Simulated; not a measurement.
## ZrB: the effect of functional

The system is ZrB.

```
Zr B
1.0
     0.00000    2.32500    2.32500
     2.32500    0.00000    2.32500
     2.32500    2.32500    0.00000
Zr B
1 1
Cartesian
  0.0000 0.0000 0.0000
  2.3250 2.3250 2.3250
```

Alike in all runs:

```yaml
Program: an electronic-structure code
Task: single point
Potentials_or_basis: all-electron PAW datasets made for the crystal
k_mesh: 8 × 8 × 8
Occupations: fermi-dirac, width 0.05 eV
Spin: no spin polarisation
```

Problem. One run gave: pressure 29.6 GPa. Which functional did it use?
A. PBE0
B. PBEsol
C. HSE06

Solution. B.

```csv
functional,cutoff,pressure (GPa)
PBEsol,260 eV (chosen from the basis error),29.6
HSE06,290 eV (chosen from the basis error),34.0
PBE0,290 eV (chosen from the basis error),34.0
```

Caveats: the k mesh is thin for a metal, which can move the energy by tens of meV per atom; the pressure on the cell as given is tens of GPa.

Wall times with 2 atoms in the input: PBEsol single point, 1.2 s; HSE06 single point, 2.4 min; PBE0 single point, 2.6 min. They ran on 2 threads of Arm Neoverse V2. Each time covers all that its run computed. The hosts were shared, so the times are rough. The program was a development build.
